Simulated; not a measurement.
In2Au: equation of state with PBEsol

The system is In2Au.

```
Au In
1.0
     0.00000    3.25100    3.25100
     3.25100    0.00000    3.25100
     3.25100    3.25100    0.00000
Au In
1 2
Direct
  0.00000 0.00000 0.00000
  0.75000 0.75000 0.75000
  0.25000 0.25000 0.25000
```

- Program: an electronic-structure code
- Task: equation of state
- Functional: PBEsol
- Potentials or basis: built-in PAW
- Cutoff: 420 eV
- Density cutoff: 1680 eV
- k mesh: 7 × 7 × 7
- Occupations: fermi-dirac, width 0.05 eV
- Spin: no spin polarisation

The equilibrium volume is 23.43 Å³/atom. The bulk modulus is 61 GPa. The pressure derivative of the bulk modulus is 6.7 (rough: it moves with the points fitted).

Energy against volume, from the lowest point:
```csv
volume (Å³/atom),energy (meV/atom)
21.532,36.66
21.990,19.97
22.448,8.79
22.907,2.40
23.365,0.00
23.823,1.06
24.281,5.32
```

All runs of the series together: 6.7 s on 2 threads of Intel(R) Xeon(R) Platinum 8488C (Sapphire Rapids), on a shared host.

The run has no spin-orbit coupling, so splittings on Au are missing. Zero-point motion and thermal expansion aren't in these numbers.
